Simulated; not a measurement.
# HgTe (P3_121): settings compared

The runs below take HgTe through relaxation of cell and atoms, with PBEsol, r2SCAN.

Program: an electronic-structure code. These are calculated values, not measurements. Logs are shortened: lines on timing, memory, paths and dates and some standing lists are left out, and cuts for length are marked.

**1. Starting point**

Symmetry: P3_121, No. 152, trigonal system. The conventional cell has a = 4.655 Å, b = 4.655 Å, c = 10.423 Å, α = 90.00°, β = 90.00°, γ = 120.00°. Hg (site symmetry 2) is surrounded by 2 Te at 2.72 Å. Te (site symmetry 2) has 2 Hg at 2.72 Å as nearest neighbours.

Measurements of this composition are mostly on another form, of space group No. 216.

**2. Relaxation of cell and atoms, PBEsol**

Contents of input.yaml:

```yaml
crystal:
  lattice:
    - [4.6554375016, 0.0, 0.0]
    - [-2.3277187508, 4.0317271421, 0.0]
    - [0.0, 0.0, 10.42318864]
  atoms:
    - { symbol: Hg, position: [0.68385847, 0.0, 0.3333333333] }
    - { symbol: Hg, position: [0.0, 0.68385847, 0.6666666667] }
    - { symbol: Hg, position: [0.31614153, 0.31614153, 0.0] }
    - { symbol: Te, position: [0.51442905, 0.0, 0.8333333333] }
    - { symbol: Te, position: [0.0, 0.51442905, 0.1666666667] }
    - { symbol: Te, position: [0.48557095, 0.48557095, 0.5] }
hamiltonian:
  xc: pbesol
  pseudopotentials: { kind: paw }
kpoints:
  mp_grid: { grid: [7, 7, 3] }
scf:
  occupations: { method: fermi_dirac, width: 0.05 }
output:
  forces: true
  stress: true
  eigenvalues: true
  write_density: true
  write_potential: true
  elf: true
  volumetric_format: npy
relax:
  f_tol: 0.01
  max_steps: 40
  cell: { stress_tol: 0.05 }
```

Potentials or basis: built-in PAW.

Launch:

```console
> dft run input.yaml --threads 2 --pin off --max-ram 5632MiB --backend cpu --events-out ev --progress --plain --runs-dir out
```

What it wrote:

```text
Warning: RAYON_NUM_THREADS=2 ignored (pool sized by the plan → 2); use --threads N
Engine: dft, x86_64-unknown-linux-gnu
Pseudopotentials: kind: paw
Pseudopotential: Hg, paw, valence charge 20, recommended cutoff 420 eV (normal), Hg.paw
Pseudopotential: Te, paw, valence charge 16, recommended cutoff 420 eV (normal), Te.paw
Functional definition: PBEsol
  exchange = pbesol_x
  correlation = pbesol_c
Crystal: 6 atoms, lattice volume = 195.638 Å³
Basis set: ecut = 420 eV, 3809 PW (Γ), exchange–correlation on 64×64×144 points (8 copies of the dense FFT grid, shifted against one another)
Bands: 65, of which v1, the nominal top of the filled ones, is band 54 counted from 1 (53 counted from 0)
Symmetry: 6 space group operations
Space group: P3121 (ITA 152), of the structure as read, at distance tolerance 5.8e-5 Å
k-points: 20 of 147 (time reversal used)
Non-local potential: Hg, projectors of the file, l = 0: 3, l = 1: 2, l = 2: 2, l = 3: 1
Non-local potential: Te, projectors of the file, l = 0: 2, l = 1: 2, l = 2: 2, l = 3: 2
PAW form: soft (Blöchl's): semilocal exchange-correlation on the pseudo side does not see the compensation charge
PAW frozen core: Hg, regenerated for the run's functional, and the local potential with it (the file was generated under x = pbe(κ = 0.804, μ = 0.2195149727645171), c = pbe(β = 0.06672455060314922))
PAW frozen core: Te, regenerated for the run's functional, and the local potential with it (the file was generated under x = pbe(κ = 0.804, μ = 0.2195149727645171), c = pbe(β = 0.06672455060314922))
PAW one-centre angular grid: Hg, 590 points (default); XC on 64 Gauss nodes
PAW one-centre angular grid: Te, 590 points (default); XC on 64 Gauss nodes
Initial density: superposition of atomic densities (neutral atoms: chi_scale 0, normalization atom), corrected by the library's trained network
Initial wavefunctions: pseudopotential atomic-orbital guess
Functional: x = pbesol(κ = 0.804, μ = 0.12345679012345678), c = pbesol(β = 0.046)
SCF iter   1: F=—  HF=-61709.100792 eV  |F-HF|=—  |Δ(HF+E_count)|=         —  Δρ=2.09e-3  dr2=8.95e-3  ethr=1.77e-3  ⟨swp⟩=6.6  Hψ=5119  notcnv=0  defer=18
preconditioner: auto → Resta (q_TF=auto, 2.471 Å⁻¹)  ε∞=4.9  [insulator: Δε(μ)=0.633 eV  Ē_g=9.937 eV  σ=0.050 eV  W_gap=1.00  n_scr=50 (ndim 8)  ℏωp=19.5 eV  f_vac=0.071  D(μ)=0.00/eV (n_scr^D=0)  ε∞_Penn≈4.9]
SCF iter   2: F=—  HF=-61709.099670 eV  |F-HF|=—  |Δ(HF+E_count)|=   1.12e-3  Δρ=1.01e-3  dr2=2.27e-3  ethr=8.29e-6  ⟨swp⟩=3.0  Hψ=3055  notcnv=0  defer=46
SCF iter   3: F=—  HF=-61709.099705 eV  |F-HF|=—  |Δ(HF+E_count)|=   3.51e-5  Δρ=3.09e-4  dr2=2.71e-4  ethr=2.10e-6  ⟨swp⟩=2.0  Hψ=1788  notcnv=0  defer=46
SCF iter   4: F=—  HF=-61709.099824 eV  |F-HF|=—  |Δ(HF+E_count)|=   1.19e-4  Δρ=1.08e-4  dr2=3.74e-5  ethr=2.51e-7  ⟨swp⟩=3.0  Hψ=2088  notcnv=0  defer=46
SCF iter   5: F=—  HF=-61709.100012 eV  |F-HF|=—  |Δ(HF+E_count)|=   1.89e-4  Δρ=3.31e-5  dr2=2.53e-6  ethr=3.46e-8  ⟨swp⟩=2.0  Hψ=1788  notcnv=0  defer=46
SCF iter   6: F=—  HF=-61709.100015 eV  |F-HF|=—  |Δ(HF+E_count)|=   2.70e-6  Δρ=8.82e-6  dr2=1.95e-7  ethr=2.34e-9  ⟨swp⟩=2.0  Hψ=1745  notcnv=0  defer=46
SCF iter   7: F=-61709.100015 eV  HF=-61709.100015 eV  |F-HF|=9.74e-9  |Δ(HF+E_count)|=   1.95e-7  Δρ=1.96e-6  dr2=9.87e-9  ethr=9.26e-11  ⟨swp⟩=15.2  Hψ=9635  notcnv=0
SCF 1 converged in 7 iterations: F = -61709.100015 eV  dr2 = 9.87e-9
relax step   1: F+E_penalty+E_count = -61709.10001502 eV  Δ(F+E_penalty+E_count) = +0.000e0 eV  max|allowed force component| = 3.232e-2 eV/Å  Δτ_max = 0.0000 Å  P = -1.708 GPa  Ω = 195.638 Å³  (7 SCF iters, dr2 threshold 1.00e-7 eV, accepted)
Crystal: 6 atoms, lattice volume = 174.669 Å³
Basis set: ecut = 420 eV, 3399 PW (Γ), exchange–correlation on 64×64×144 points (8 copies of the dense FFT grid, shifted against one another)
Initial density: handed on by an earlier stage of this run
Initial wavefunctions: those handed on with the density
iter 1 solved again at ethr=2.36e-5 eV; its pass at ethr=3.10e-3 eV (dr2=2.55e-2 eV) is discarded
SCF iter   1: F=—  HF=-61709.176797 eV  |F-HF|=—  |Δ(HF+E_count)|=         —  Δρ=4.73e-3  dr2=2.92e-2  ethr=2.36e-5  ⟨swp⟩=2.8  Hψ=6598  notcnv=0
preconditioner: auto → Resta (q_TF=auto, 2.518 Å⁻¹)  ε∞=5.0  [insulator: Δε(μ)=0.567 eV  Ē_g=10.298 eV  σ=0.050 eV  W_gap=0.99  n_scr=50 (ndim 8)  ℏωp=20.6 eV  f_vac=0.032  D(μ)=0.01/eV (n_scr^D=0)  ε∞_Penn≈5.0]
SCF iter   2: F=—  HF=-61709.170976 eV  |F-HF|=—  |Δ(HF+E_count)|=   5.82e-3  Δρ=2.44e-3  dr2=6.82e-3  ethr=2.36e-5  ⟨swp⟩=2.5  Hψ=2006  notcnv=0
SCF iter   3: F=—  HF=-61709.169921 eV  |F-HF|=—  |Δ(HF+E_count)|=   1.06e-3  Δρ=4.90e-4  dr2=3.41e-4  ethr=6.32e-6  ⟨swp⟩=2.1  Hψ=2147  notcnv=0
SCF iter   4: F=—  HF=-61709.170135 eV  |F-HF|=—  |Δ(HF+E_count)|=   2.14e-4  Δρ=8.93e-5  dr2=1.71e-5  ethr=3.16e-7  ⟨swp⟩=2.0  Hψ=1717  notcnv=0
SCF iter   5: F=—  HF=-61709.170138 eV  |F-HF|=—  |Δ(HF+E_count)|=   3.52e-6  Δρ=3.03e-5  dr2=2.24e-6  ethr=1.59e-8  ⟨swp⟩=2.0  Hψ=2140  notcnv=0
SCF iter   6: F=-61709.170139 eV  HF=-61709.170139 eV  |F-HF|=6.95e-8  |Δ(HF+E_count)|=   7.58e-7  Δρ=8.50e-6  dr2=1.40e-7  ethr=5.56e-10  ⟨swp⟩=12.8  Hψ=10303  notcnv=0
[... 49 lines left out ...]
iter 1 solved again at ethr=2.22e-7 eV; its pass at ethr=3.10e-3 eV (dr2=2.39e-4 eV) is discarded
SCF iter   1: F=—  HF=-61709.218342 eV  |F-HF|=—  |Δ(HF+E_count)|=         —  Δρ=1.52e-4  dr2=6.76e-6  ethr=2.22e-7  ⟨swp⟩=4.0  Hψ=8631  notcnv=0
preconditioner: auto → Resta (q_TF=auto, 2.508 Å⁻¹)  ε∞=5.0  [insulator: Δε(μ)=0.390 eV  Ē_g=10.231 eV  σ=0.050 eV  W_gap=0.95  n_scr=50 (ndim 8)  ℏωp=20.4 eV  f_vac=0.038  D(μ)=0.02/eV (n_scr^D=0)  ε∞_Penn≈5.0]
SCF iter   2: F=—  HF=-61709.218322 eV  |F-HF|=—  |Δ(HF+E_count)|=   2.02e-5  Δρ=7.56e-5  dr2=1.52e-6  ethr=6.26e-9  ⟨swp⟩=2.0  Hψ=2222  notcnv=0
SCF iter   3: F=—  HF=-61709.218323 eV  |F-HF|=—  |Δ(HF+E_count)|=   1.30e-6  Δρ=1.31e-5  dr2=5.52e-8  ethr=1.41e-9  ⟨swp⟩=2.5  Hψ=2317  notcnv=0
SCF iter   4: F=—  HF=-61709.218324 eV  |F-HF|=—  |Δ(HF+E_count)|=   4.80e-8  Δρ=7.45e-7  dr2=5.41e-10  ethr=5.11e-11  ⟨swp⟩=2.0  Hψ=1813  notcnv=0
SCF iter   5: F=-61709.218324 eV  HF=-61709.218324 eV  |F-HF|=2.18e-11  |Δ(HF+E_count)|=  5.09e-11  Δρ=1.94e-7  dr2=5.81e-11  ethr=1.00e-12  ⟨swp⟩=8.8  Hψ=6779  notcnv=0
SCF 7 converged in 5 iterations: F = -61709.218324 eV  dr2 = 5.81e-11
relax step   7: F+E_penalty+E_count = -61709.21832352 eV  Δ(F+E_penalty+E_count) = +3.383e-3 eV  max|allowed force component| = 9.723e-4 eV/Å  Δτ_max = 0.0000 Å  P = +0.009 GPa  Ω = 178.922 Å³  stress off target by 1.06e-2 GPa  SCF on the basis re-selected at this cell (its energy is not comparable with the rows above)  (5 SCF iters)
basis re-selected at this cell: Δ(F+E_penalty+E_count) = +3.383e-3 eV, ΔP = -0.001 GPa vs the last step (what re-selecting the basis moved, of the pressure what is left beyond the Pulay correction that the steps carried, after the strain that the cell walked since its last selection, with what the two solves' SCF thresholds leave and, on support functions, any second-order correction that the steps lacked; it is no measure of the basis error at this ecutwfc). This SCF's stress stands 1.06e-2 GPa from its target on what of the cell is left free (relax.cell.stress_tol is 5.00e-2 GPa) and its largest allowed force component is 9.72e-4 eV/Å (relax.f_tol is 1.00e-2 eV/Å): within both
SCF converged after 5 iterations
Free energy (F): -61709.218324 eV
Harris-Foulkes:  -61709.218324 eV  (|F-HF|=2.18e-11)
Internal energy: -61709.218046 eV  (E = F + TS)
E sigma→0 (E₀):  -61709.218185 eV
Entropy (-TS):   -0.000278 eV (-0.046 meV/atom)
Fermi energy:    10.558590 eV
--- Per-component energies (eV) ---
  E_band       = -2136.298922
  E_kinetic    = 2353.489911
  E_local      = -12692.704270  (includes V_loc(G=0)·N_el)
  E_nonlocal   = -695.056453
  E_hartree    = 6233.068330
  E_xc         = -1026.499909
  E_vxc        = -1097.002330  (∫ρ·V_xc dr)
  E_paw        = -43155.784315  (= ΣΔE_a)
  E_vpaw       = -2471.164454  (= ΣTr[D̂ρ^β])
  E_aug_tail   = 0.002174  (compensation charges beyond the density's cutoff)
  E_ewald      = -12727.843913
  E_core_change = 2.110399  (= ΣΔE_core)
  E_smearing   = -0.000278  (= −TS)
  E_closure    = 0.000000  (closes the sum)
  Σ components = -61709.218324   (vs F -61709.218324, Δ=0.00e0)
--- Forces (eV/Å), atoms counted from 1 ---
  atom   1  Hg     0.00048462     0.00000000    -0.00000000
  atom   2  Hg    -0.00024231     0.00041969    -0.00000000
  atom   3  Hg    -0.00024231    -0.00041969    -0.00000000
  atom   4  Te    -0.00097232    -0.00000000    -0.00000000
  atom   5  Te     0.00048616    -0.00084206     0.00000000
  atom   6  Te     0.00048616     0.00084206     0.00000000
  max |Σ_I F_I| component: 9.83e-17 eV/Å
--- Stress (GPa, compression-positive) ---
        0.010555      -0.000000      -0.000000
       -0.000000       0.010555      -0.000000
       -0.000000      -0.000000       0.006715
  P = ⅓ Tr σ = 0.0093 GPa (0.093 kbar)
--- Band table (eV; the first three rows and the last of 20) ---
  k-point 0: bands = ["-104.5989", "-104.5989", "-104.5989", "-53.0704", "-53.0704", "-53.0703", "-52.9537", "-52.9536", "-52.9536", "-52.9532", "-52.9532", "-52.9531", "-26.3805", "-26.3805", "-26.3796", "-26.3792", "-26.3792", "-26.3791", "-26.3257", "-26.3257", "-26.3257", "-26.2804", "-26.2802", "-26.2802", "-26.2776", "-26.2776", "-26.2773", "-1.9310", "-1.0037", "-1.0037", "2.9166", "2.9166", "3.1628", "3.1664", "3.1664", "3.3087", "3.4497", "3.4497", "3.4668", "3.6059", "3.6059", "3.6191", "3.6892", "3.6892", "3.7067", "5.6221", "5.6221", "8.5841", "8.8083", "9.1632", "9.1632", "10.1326", "10.1326", "10.1528", "10.7265", "12.4461", "12.4461", "13.6091", "13.6091", "14.3917", "14.7887", "14.7887", "15.7297", "16.8564", "17.1118"]
  k-point 1: bands = ["-104.5989", "-104.5989", "-104.5989", "-53.0704", "-53.0703", "-53.0703", "-52.9536", "-52.9536", "-52.9536", "-52.9533", "-52.9532", "-52.9531", "-26.3803", "-26.3802", "-26.3799", "-26.3797", "-26.3789", "-26.3789", "-26.3257", "-26.3257", "-26.3257", "-26.2804", "-26.2803", "-26.2802", "-26.2777", "-26.2774", "-26.2773", "-1.8123", "-1.4767", "-0.5996", "2.6429", "3.0455", "3.1143", "3.1439", "3.2996", "3.3426", "3.4087", "3.4561", "3.4621", "3.5740", "3.5966", "3.6507", "3.6870", "3.7099", "3.7161", "5.0957", "6.6052", "7.7966", "8.9364", "9.0965", "9.1278", "10.0530", "10.1511", "10.3363", "11.2733", "12.0782", "12.4014", "13.1392", "14.4113", "14.4264", "14.7883", "15.2547", "15.8358", "16.4367", "16.4790"]
  k-point 2: bands = ["-104.5989", "-104.5989", "-104.5989", "-53.0704", "-53.0704", "-53.0703", "-52.9537", "-52.9537", "-52.9536", "-52.9532", "-52.9532", "-52.9531", "-26.3805", "-26.3804", "-26.3796", "-26.3793", "-26.3792", "-26.3789", "-26.3257", "-26.3257", "-26.3256", "-26.2804", "-26.2802", "-26.2802", "-26.2776", "-26.2776", "-26.2772", "-1.8112", "-0.9787", "-0.9500", "2.8891", "2.9014", "3.1479", "3.2134", "3.2927", "3.3300", "3.4482", "3.4597", "3.4727", "3.5700", "3.6060", "3.6495", "3.7005", "3.7155", "3.7209", "5.5982", "5.7451", "7.4925", "8.1584", "9.0239", "9.2112", "9.4327", "9.8979", "10.2138", "11.2698", "12.2953", "12.7280", "13.3230", "13.8016", "14.8351", "14.9396", "15.2786", "15.8892", "16.5535", "16.7821"]
  k-point 19: bands = ["-104.5989", "-104.5989", "-104.5989", "-53.0704", "-53.0704", "-53.0704", "-52.9537", "-52.9537", "-52.9537", "-52.9532", "-52.9532", "-52.9532", "-26.3804", "-26.3802", "-26.3800", "-26.3793", "-26.3790", "-26.3785", "-26.3254", "-26.3253", "-26.3253", "-26.2802", "-26.2800", "-26.2800", "-26.2777", "-26.2774", "-26.2769", "-0.9974", "-0.9166", "-0.7581", "2.7566", "3.1862", "3.3156", "3.3259", "3.3642", "3.4037", "3.4389", "3.5099", "3.5575", "3.6395", "3.6740", "3.7302", "3.7698", "3.8432", "4.0288", "5.0596", "5.3931", "5.7532", "6.9321", "7.4386", "7.7549", "8.2419", "8.5009", "9.6128", "11.5544", "12.0878", "12.6138", "14.1364", "14.4695", "15.1395", "15.6931", "16.2047", "16.5390", "16.7770", "17.3973"]
--- Relaxed structure (6 steps of the walk, 6 accepted, 1 SCFs on fresh bases) ---
  F+E_penalty+E_count = -61709.21832352 eV   max|allowed force component| = 9.723e-4 eV/Å   (the final SCF, on the basis selected at the relaxed cell)
  cell:  # Å, volume = 178.9216 Å³
    - [4.510241182993314, -6.795732141862491e-33, -3.389948851531725e-17]
    - [-2.255120591496657, 3.9059834416669887, 1.6949744257658626e-17]
    - [-7.589850867377006e-17, -4.5157836075784334e-33, 10.156229183429078]
  atoms:
    - { symbol: Hg, position: [0.6440454538433181, -7.171134581748715e-19, 0.33333333333333337] }
    - { symbol: Hg, position: [6.672984303277526e-17, 0.6440454538433182, 0.6666666666666667] }
    - { symbol: Hg, position: [0.3559545461566819, 0.3559545461566818, 1.1398155709202617e-18] }
    - { symbol: Te, position: [0.5417739793159292, -7.171134581748686e-19, 0.8333333333333334] }
    - { symbol: Te, position: [2.804672950379358e-18, 0.5417739793159292, 0.16666666666666669] }
    - { symbol: Te, position: [0.45822602068407087, 0.4582260206840708, 0.5000000000000001] }
```

Wall time 92 s (2 threads of Intel Xeon at 2.70GHz, shared host); peak memory 0.61 GiB.

Results:

| Property | Result |
| --- | --- |
| Free energy | -61709.2183 eV |
| Relaxed volume | 29.82 Å³/atom |
| Relaxed cell | a = 4.510 Å, b = 4.510 Å, c = 10.156 Å, α = 90.00°, β = 90.00°, γ = 120.00° |
| Space group after relaxing (to 0.05 Å) | P3_121 (No. 152) |
| Energy gained by relaxing | 19.7 meV/atom |
| Ionic steps | 7 |
| Pressure after relaxing | 0.0 GPa |
| Band gap on the k mesh | 0.39 eV, indirect (least direct gap 0.57 eV) |

The path:
| step | energy change (eV) | largest force (eV/Å) | volume (Å³) |
| --- | --- | --- | --- |
| 1 | 0.0000 | 0.0323 | 195.64 |
| 2 | -0.0701 | 0.1513 | 174.67 |
| 3 | -0.1028 | 0.0880 | 180.98 |
| 4 | -0.1161 | 0.0495 | 179.25 |
| 5 | -0.1215 | 0.0124 | 178.29 |
| 6 | -0.1217 | 0.0010 | 178.92 |
| 7 | -0.1183 | 0.0010 | 178.92 |

Final structure:
```yaml
crystal:
  lattice:
    - [4.51024, 0.00000, 0.00000]
    - [-2.25512, 3.90598, 0.00000]
    - [0.00000, 0.00000, 10.15623]
  atoms:
    - { symbol: Hg, position: [0.64405, 0.00000, 0.33333] }
    - { symbol: Hg, position: [0.00000, 0.64405, 0.66667] }
    - { symbol: Hg, position: [0.35595, 0.35595, 0.00000] }
    - { symbol: Te, position: [0.54177, 0.00000, 0.83333] }
    - { symbol: Te, position: [0.00000, 0.54177, 0.16667] }
    - { symbol: Te, position: [0.45823, 0.45823, 0.50000] }
```

Levels at points of the mesh, in eV from the valence-band top:
```
           k point  band 51  band 52  band 53  band 54  band 55  band 56  band 57  band 58
(0.00, 0.00, 0.00)    -1.17    -0.20    -0.20    -0.18     0.39     2.11     2.11     3.27
```

Caveat: odd divisions of the mesh miss points on the zone boundary, where band edges often lie, so the gap on the mesh can be too wide; the plane-wave basis is chosen anew once the cell has moved, so the energies of steps on either side of that aren't comparable; spin-orbit coupling is left out, which moves the levels of the heavy elements; the PAW data sets come from PBE, with cores solved anew for the run's functional, which leaves a small shift of forces and pressure.

(Part 1 of 2 ends here.)
